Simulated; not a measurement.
The system is CoPd.

```
Pd Co
1.0
     1.34593    0.77707    4.29392
    -1.34593    0.77707    4.29392
     0.00000   -1.55415    4.29392
Pd Co
1 1
Direct
  0.50000 0.50000 0.50000
  0.00000 0.00000 0.00000
```

The cell comes from a database or a generator and needn't be the stable form of this composition.

Base run:

| Property | Result |
| --- | --- |
| Program | unnamed code |
| Functional | LDA |
| Potentials or basis | all-electron LAPW, scalar-relativistic |
| Cutoff | 280 eV (chosen from the basis error) |
| Basis error allowed | 0.001 eV/atom |
| k mesh | 11 × 11 × 11 |
| Occupations | fermi-dirac, width 0.05 eV |
| Spin | collinear spin, ferromagnetic start |
| Starting moments | [0.0, 2.0] μB |

Its results: pressure -16.3 GPa; net moment 2.17 μB per cell; site moments Pd +0.30; Co +1.93 μB.

Problem. The run is repeated on the same cell with these changes: functional from LDA to PBEsol. What comes out?

Solution. Pressure -10.1 GPa; net moment 2.19 μB per cell; site moments Pd +0.29; Co +1.97 μB.

PBEsol binds less tightly than LDA, so the same cell stands under more pressure.

Wall times with 2 atoms in the input: LDA band structure, 53 s; PBEsol band structure, 57 s. They ran on 2 threads of Arm Neoverse V2. Each time covers all that its run computed. The hosts were shared with other jobs. The program was a development build.
